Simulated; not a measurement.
# W: the cost of one run

Computed with an electronic-structure code (DFT PBE, scalar-relativistic, plane waves, PAW, unless a step's input says otherwise).

2 further runs of the same task are left out: 1 that didn't finish, 1 set aside as unsound or not needed.

## 1. Starting point

Symmetry: Im-3m, No. 229, cubic system. The conventional cell has a = 3.184 Å, b = 3.184 Å, c = 3.184 Å, α = 90.00°, β = 90.00°, γ = 90.00°. Around W (site symmetry m-3m) lie 8 W at 2.76 Å.

Structure file:

```
W
1.0
    -1.59178    1.59178    1.59178
     1.59178   -1.59178    1.59178
     1.59178    1.59178   -1.59178
W
1
Direct
  0.00000 0.00000 0.00000
```

This cell was relaxed beforehand with the same method: volume 16.13 Å³/atom, gap on the mesh none (metal).

## 2. The bulk in the plane's own cell

The same crystal, re-cut so that c stands normal to the (211) plane; its mesh matches that of the cells to come, so errors of the mesh cancel.

input.yaml

```yaml
crystal:
  lattice:
    - [2.7570398384, 0.0, 0.0]
    - [0.0, 4.5022272031, 0.0]
    - [0.0, 0.0, 7.7980862631]
  atoms:
    - { symbol: W, position: [0.0, 0.0, 0.0] }
    - { symbol: W, position: [0.6666666667, 0.5, 0.1666666667] }
    - { symbol: W, position: [1.0, 0.5, 0.5] }
    - { symbol: W, position: [0.6666666667, 0.0, 0.6666666667] }
    - { symbol: W, position: [0.3333333333, 0.0, 0.3333333333] }
    - { symbol: W, position: [0.3333333333, 0.5, 0.8333333333] }
basis:
  ecutwfc: 420
kpoints:
  mp_grid: { grid: [12, 8, 6] }
hamiltonian:
  xc: pbe
scf:
  occupations: { method: gaussian, width: 0.1 }
output:
  forces: true
  stress: true
  eigenvalues: true
```

Run with:

```sh
> dft run input.yaml --threads 4 --pin off --max-ram 11264MiB --backend cpu --events-out ev --progress --plain --runs-dir out
```

Q: Estimate wall time and peak memory on 4 threads of Arm Neoverse V1, shared host.

About 11 s, with a peak of 0.85 GiB.
